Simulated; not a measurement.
Relaxed sheet of ZrS$_{2}$:

```
CELL_PARAMETERS angstrom
3.64816 0.00000 0.00000
-1.82408 3.15940 0.00000
0.00000 0.00000 31.84282
ATOMIC_POSITIONS crystal
S 0.66667 0.33333 0.45419
Zr 0.00000 0.00000 0.50000
S 0.33333 0.66667 0.54581
```

These are results of DFT PBE+D3(BJ), scalar-relativistic, plane waves, PAW, not measurements. Plane waves to 420 eV, a k mesh through Γ of 12×12×1 on the computed 3-atom cell and Gaussian smearing (0.02 eV); no spin polarisation. No periodic images along c.

Atoms relax at each strain; stress is positive in compression. Unstrained: gap 1.10 eV, thickness 2.918 Å.

Q: Which strain in the plane gives ΔE (meV/cell) = 10.9, σxx (N/m) = -0.24, σyy (N/m) = -1.47?

A: Strain along y (x held) of +2 %. Stress that grows in proportion gives ΔE = ½σεA, with A = 11.53 Å² unstrained, so ε is about +2.1 %; negative stress means stretching. The gap is then 1.15 eV.

Timing: 5 of the runs behind this (inputs of 3 atoms) took 31 to 92 s of wall time each (median 62 s), on one thread of various Arm Neoverse and Intel Xeon processors. The hosts were shared, and the program was a development build.
